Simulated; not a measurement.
# FeO (I4/mmm): notebook

The runs below take FeO through single point, with PBEsol.

All numbers are computed with an electronic-structure code; they aren't measurements. Logs are shortened: lines on timing, memory, paths and dates and some standing lists are left out, and cuts for length are marked.

## 1. The structure

The structure is tetragonal, space group I4/mmm (No. 139). Conventional cell: a = 3.204 Å, b = 3.204 Å, c = 4.167 Å, α = 90.00°, β = 90.00°, γ = 90.00°. Fe (site symmetry 4/mmm) is surrounded by 6 O at 2.08 to 2.27 Å. Around O (site symmetry 4/mmm) lie 6 Fe at 2.08 to 2.27 Å.

The cell comes from a database or a generator and needn't be the stable form of this composition.

## 2. Single point, PBEsol, collinear spin, ferromagnetic start

File input.yaml:

```yaml
crystal:
  lattice:
    - [-1.602103413, 1.602103413, 2.08339225]
    - [1.602103413, -1.602103413, 2.08339225]
    - [1.602103413, 1.602103413, -2.08339225]
  atoms:
    - { symbol: Fe, position: [0.0, 0.0, 0.0], spin: 2.2 }
    - { symbol: O, position: [0.5, 0.5, 0.0] }
hamiltonian:
  xc: pbesol
  pseudopotentials: { kind: paw }
magnetization:
  spin_polarized: true
  initial_magnetization: 2.2
  spin_locking: { lock_magnetization: hard }
kpoints:
  mp_grid: { grid: [10, 10, 10] }
scf:
  occupations: { method: fermi_dirac, width: 0.05 }
  lower_state_search: "off"
output:
  forces: true
  stress: true
  eigenvalues: true
```

Potentials or basis: built-in PAW.

On the command line:

```bash
$ dft run input.yaml --threads 2 --pin off --max-ram 5632MiB --backend cpu --events-out ev --progress --plain --runs-dir out
```

What it wrote:

```text
Warning: output.stress: scf.convergence.dr2_threshold = 1e-7 eV (the SCF's general default) is looser than the 2e-10 eV advised for a printed stress (1e-10 eV for each atom of the cell: 2). What an SCF threshold leaves in a stress goes as its square root, and in the free energy as the threshold itself, and one threshold admits the most on a small cell: of the crystals measured, under no hybrid functional and no lock of the moments, on runs that ended without the residual-converged pass, on stresses that held no estimate of that error, the worst erred by over 100 MPa in a component at 1e-7 eV an atom and by under 5 at 1e-10. Set scf.convergence.dr2_threshold to 2e-10 eV or tighter. The threshold is an SCF's pass mark: one that does not reach it within its budget of iterations ends unconverged, or closes short of it on a stop that the run arms, and scf.convergence.dr2_threshold's page says what that costs each kind of run
Warning: RAYON_NUM_THREADS=2 ignored (pool sized by the plan → 2); use --threads N
Engine: dft, aarch64-unknown-linux-gnu
Pseudopotentials: kind: paw
Pseudopotential: Fe, paw, valence charge 16, recommended cutoff 420 eV (normal), Fe.paw
Pseudopotential: O, paw, valence charge 6, recommended cutoff 420 eV (normal), O.paw
Functional definition: PBEsol
  exchange = pbesol_x
  correlation = pbesol_c
Crystal: 2 atoms, lattice volume = 21.390 Å³
Basis set: ecut = 420 eV, 411 PW (Γ), exchange–correlation on 48×48×48 points (8 copies of the dense FFT grid, shifted against one another)
Bands: 17, of which v1, the nominal top of the filled ones, is band 11 counted from 1 (10 counted from 0)
Symmetry: 16 space group operations
Space group: I4/mmm (ITA 139), of the structure as read, at distance tolerance 2.8e-5 Å
Magnetic group: BNS 139.531 (UNI 1191), of the structure as read, at distance tolerance 2.8e-5 Å
k-points: 102 of 1000
Non-local potential: Fe, projectors of the file, l = 0: 3, l = 1: 2, l = 2: 3, l = 3: 1
Non-local potential: O, projectors of the file, l = 0: 2, l = 1: 2, l = 2: 1
PAW form: soft (Blöchl's): semilocal exchange-correlation on the pseudo side does not see the compensation charge
PAW frozen core: Fe, regenerated for the run's functional, and the local potential with it (the file was generated under x = pbe(κ = 0.804, μ = 0.2195149727645171), c = pbe(β = 0.06672455060314922))
PAW frozen core: O, regenerated for the run's functional, and the local potential with it (the file was generated under x = pbe(κ = 0.804, μ = 0.2195149727645171), c = pbe(β = 0.06672455060314922))
PAW one-centre angular grid: Fe, 590 points (default); XC on 64 Gauss nodes
PAW one-centre angular grid: O, 110 points (default); XC on 64 Gauss nodes
Initial density: superposition of atomic densities (chi_scale 0.1, normalization cell, long waves kept (reshape's long-wave potential 0.00 eV rms))
Starting moments: Σ|m| = 2.2 μB on 1 of 2 sites
Initial wavefunctions: pseudopotential atomic-orbital guess
Functional: x = pbesol(κ = 0.804, μ = 0.12345679012345678), c = pbesol(β = 0.046)
SCF iter   1: F=—  HF=-5011.169380 eV  |F-HF|=—  |Δ(HF+E_count)|=         —  Δρ=2.26e-1 (↑1.71e-1 ↓2.26e-1)  dr2=3.24e1  dr2_m=1.88e-1  M=2.200 μB ∫|m|=2.200 μB  β_m=0.30  ethr=3.10e-3  ⟨swp⟩=4.4  Hψ=14404  notcnv=0
preconditioner: auto → none  [metal: Δε(μ)=0.011 eV  Ē_g=11.800 eV  σ=0.050 eV  W_gap=0.06  n_scr=8 (ndim 8)  ℏωp=30.0 eV  f_vac=0.000  D(μ)=3.00/eV (n_scr^D=58)  sad-step TF]
SCF iter   2: F=—  HF=-5007.995371 eV  |F-HF|=—  |Δ(HF+E_count)|=    3.17e0  Δρ=6.97e-2 (↑5.71e-2 ↓6.97e-2)  dr2=1.41e0  dr2_m=4.18e-2  M=2.200 μB ∫|m|=2.210 μB  β_m=0.27  ethr=3.10e-3  ⟨swp⟩=3.0  Hψ=9441  notcnv=0  defer=99
SCF iter   3: F=—  HF=-5007.786915 eV  |F-HF|=—  |Δ(HF+E_count)|=   2.08e-1  Δρ=3.97e-2 (↑3.02e-2 ↓3.97e-2)  dr2=2.78e-1  dr2_m=3.08e-2  M=2.200 μB ∫|m|=2.213 μB  β_m=0.54  ethr=3.10e-3  ⟨swp⟩=2.4  Hψ=6905  notcnv=0  defer=22
SCF iter   4: F=—  HF=-5007.850578 eV  |F-HF|=—  |Δ(HF+E_count)|=   6.37e-2  Δρ=8.45e-3 (↑8.45e-3 ↓5.73e-3)  dr2=2.02e-2  dr2_m=3.07e-3  M=2.200 μB ∫|m|=2.239 μB  β_m=0.65  ethr=1.26e-3  ⟨swp⟩=3.1  Hψ=8220  notcnv=0  defer=24
SCF iter   5: F=—  HF=-5007.853306 eV  |F-HF|=—  |Δ(HF+E_count)|=   2.73e-3  Δρ=5.30e-3 (↑2.70e-3 ↓5.30e-3)  dr2=1.08e-2  dr2_m=5.23e-4  M=2.200 μB ∫|m|=2.250 μB  β_m=0.57  ethr=9.17e-5  ⟨swp⟩=2.0  Hψ=5805  notcnv=0  defer=24
SCF iter   6: F=—  HF=-5007.852282 eV  |F-HF|=—  |Δ(HF+E_count)|=   1.02e-3  Δρ=3.24e-3 (↑1.40e-3 ↓3.24e-3)  dr2=3.47e-3  dr2_m=2.68e-4  M=2.200 μB ∫|m|=2.251 μB  β_m=0.65  ethr=4.92e-5  ⟨swp⟩=1.8  Hψ=4710  notcnv=0  defer=24
SCF iter   7: F=—  HF=-5007.852081 eV  |F-HF|=—  |Δ(HF+E_count)|=   2.00e-4  Δρ=1.28e-3 (↑5.45e-4 ↓1.28e-3)  dr2=9.68e-5  dr2_m=1.34e-4  M=2.200 μB ∫|m|=2.253 μB  β_m=0.83  ethr=1.58e-5  ⟨swp⟩=2.0  Hψ=3944  notcnv=0  defer=24
SCF iter   8: F=—  HF=-5007.852349 eV  |F-HF|=—  |Δ(HF+E_count)|=   2.68e-4  Δρ=7.45e-4 (↑7.45e-4 ↓7.34e-4)  dr2=3.31e-4  dr2_m=1.13e-5  M=2.200 μB ∫|m|=2.256 μB  β_m=0.83  ethr=4.40e-7  ⟨swp⟩=2.0  Hψ=5944  notcnv=0  defer=24
SCF iter   9: F=—  HF=-5007.852359 eV  |F-HF|=—  |Δ(HF+E_count)|=   1.04e-5  Δρ=9.00e-4 (↑1.24e-4 ↓9.00e-4)  dr2=1.62e-4  dr2_m=3.38e-5  M=2.200 μB ∫|m|=2.258 μB  β_m=0.73  ethr=4.40e-7  ⟨swp⟩=2.2  Hψ=5576  notcnv=0  defer=24
SCF iter  10: F=—  HF=-5007.852338 eV  |F-HF|=—  |Δ(HF+E_count)|=   2.17e-5  Δρ=1.92e-4 (↑1.25e-4 ↓1.92e-4)  dr2=2.50e-6  dr2_m=3.08e-6  M=2.200 μB ∫|m|=2.257 μB  β_m=0.87  ethr=4.40e-7  ⟨swp⟩=1.8  Hψ=4061  notcnv=0  defer=24
SCF iter  11: F=—  HF=-5007.852342 eV  |F-HF|=—  |Δ(HF+E_count)|=   4.27e-6  Δρ=8.40e-5 (↑1.14e-5 ↓8.40e-5)  dr2=4.67e-7  dr2_m=3.33e-7  M=2.200 μB ∫|m|=2.257 μB  β_m=0.93  ethr=1.14e-8  ⟨swp⟩=2.0  Hψ=5890  notcnv=0  defer=24
iter 12 did not close the SCF: its close was put off for a magnetic moment that had not settled (scf_convergence_deferred on its scf_iter line)
SCF iter  12: F=-5007.852342 eV  HF=-5007.852342 eV  |F-HF|=2.18e-8  |Δ(HF+E_count)|=   5.81e-8  Δρ=3.07e-5 (↑4.68e-6 ↓3.07e-5)  dr2=5.81e-8  dr2_m=4.25e-8  M=2.200 μB ∫|m|=2.256 μB  β_m=0.97  ethr=4.55e-10  ⟨swp⟩=5.0  Hψ=14288  notcnv=0
iter 13 met the thresholds in force, and the SCF goes on: an eigenvalue changes by 0.75 meV, over its tolerance of 0.50 meV (output.eigenvalues, Limitations)
SCF iter  13: F=-5007.852342 eV  HF=-5007.852342 eV  |F-HF|=2.70e-8  |Δ(HF+E_count)|=   1.43e-8  Δρ=6.45e-6 (↑6.06e-6 ↓6.45e-6)  dr2=2.79e-8  dr2_m=2.28e-10  M=2.200 μB ∫|m|=2.256 μB  β_m=0.81  ethr=2.64e-10  ⟨swp⟩=1.5  Hψ=10813  notcnv=0
SCF iter  14: F=-5007.852342 eV  HF=-5007.852342 eV  |F-HF|=3.00e-11  |Δ(HF+E_count)|=   4.08e-9  Δρ=9.63e-7 (↑2.93e-7 ↓9.63e-7)  dr2=8.46e-11  dr2_m=4.69e-11  M=2.200 μB ∫|m|=2.256 μB  ethr=1.27e-10  ⟨swp⟩=2.0  Hψ=10003  notcnv=0
SCF 1 converged in 14 iterations: F = -5007.852342 eV  dr2 = 8.46e-11
SCF converged after 14 iterations
Stability checked in part: among states of this total moment the steps that led to this state did not find it unstable. No probe was made; neither looks for a lower state of another moment (fixed_total_moment; see scf.lower_state_search)
an eigenvalue changed by more than its tolerance at an iteration that met the thresholds in force, so the SCF went on 1 time: the last check found none over its tolerance
Magnetization: 2.2000 μB (12.1000 up, 9.9000 down)
Absolute magnetization: 2.2577 μB (∫|ρ↑−ρ↓|, with the PAW one-centre terms)
Spin contamination: 0.0339 ħ² per cell (⟨S²⟩ above its minimum at these occupations)
Per-site moments (μB) at R_I (Å): [(2.038877999131199, 0.8593993031250001), (-0.008712333444186853, 0.8593993031250001)]
Free energy (F): -5007.852342 eV
Harris-Foulkes:  -5007.852342 eV  (|F-HF|=3.00e-11)
Internal energy: -5007.816832 eV  (E = F + TS)
E sigma→0 (E₀):  -5007.834587 eV
Entropy (-TS):   -0.035510 eV (-17.755 meV/atom)
Fermi energy:    12.669415 (↑ 12.114989, ↓ 13.223842) eV
--- Per-component energies (eV) ---
  E_band       = -289.753370
  E_kinetic    = 514.283117
  E_local      = -2693.567112  (includes V_loc(G=0)·N_el)
  E_nonlocal   = 277.292290
  E_hartree    = 1093.990312
  E_xc         = -185.225130
  E_vxc        = -238.660756  (∫ρ·V_xc dr)
  E_paw        = -1489.755488  (= ΣΔE_a)
  E_vpaw       = -337.084696  (= ΣTr[D̂ρ^β])
  E_aug_tail   = 0.002872  (compensation charges beyond the density's cutoff)
  E_ewald      = -2525.052183
  E_core_change = 0.214490  (= ΣΔE_core)
  E_smearing   = -0.035510  (= −TS)
  E_closure    = 0.000000  (closes the sum)
  Σ components = -5007.852342   (vs F -5007.852342, Δ=0.00e0)
--- Forces (eV/Å), atoms counted from 1 ---
  atom   1  Fe     0.00000000     0.00000000    -0.00000000
  atom   2  O      0.00000000     0.00000000    -0.00000000
  max |Σ_I F_I| component: 3.75e-30 eV/Å
--- Stress (GPa, compression-positive) ---
      -30.219938       0.000000      -0.000000
        0.000000     -30.219938       0.000000
        0.000000       0.000000     -32.966886
  P = ⅓ Tr σ = -31.1356 GPa (-311.356 kbar)
--- Band table (eV; the first three rows and the last of 204) ---
  k-point 0 ↑: bands = ["-75.2246", "-41.5654", "-41.3305", "-41.3305", "-7.3110", "9.0270", "9.2998", "9.2998", "10.2101", "10.2101", "10.4940", "10.5084", "10.7413", "13.0962", "28.2093", "29.7728", "29.7728"]
  k-point 1 ↑: bands = ["-75.2241", "-41.5672", "-41.3343", "-41.3314", "-7.2101", "8.1345", "8.7803", "9.1059", "10.1287", "10.5005", "10.5380", "10.9695", "11.2563", "13.8323", "26.9319", "28.7166", "29.1914"]
  k-point 2 ↑: bands = ["-75.2229", "-41.5717", "-41.3441", "-41.3338", "-6.9531", "6.8529", "8.4103", "8.7974", "9.9192", "10.6347", "10.9603", "11.3342", "11.6499", "15.5622", "25.6011", "25.6489", "27.5027"]
  k-point 101 ↓: bands = ["-72.7739", "-39.2245", "-38.9563", "-38.9563", "-6.1996", "6.1960", "8.0766", "8.0766", "11.0349", "13.5195", "13.5239", "13.5491", "13.5491", "19.1007", "22.0785", "23.9007", "26.9366"]
```

Run time: 4.9 s. Hardware: 2 threads of Arm Neoverse V1, shared host; peak memory 0.33 GiB.

What came out:

```
Free energy     : -5007.8523 eV
Pressure        : -31.1 GPa
Net moment      : 2.20 μB per cell
Absolute moment : 2.26 μB per cell
Site moments    : Fe +2.04; O -0.01 μB
```

Stress tensor (GPa, compression positive):
```
-30.22   0.00   0.00
  0.00 -30.22   0.00
  0.00   0.00 -32.97
```

Caveat: the pressure on the cell as given is tens of GPa; the pressure holds a Pulay correction of +0.6 GPa for the finite cutoff; the total moment is fixed, so each spin has its own Fermi level; a cell with one magnetic atom can't hold antiferromagnetic order, which such compounds often take; the PAW data sets come from PBE, with cores solved anew for the run's functional, which leaves a small shift of forces and pressure; the thresholds are loose for stress.

(Continued in part 2 of 2.)
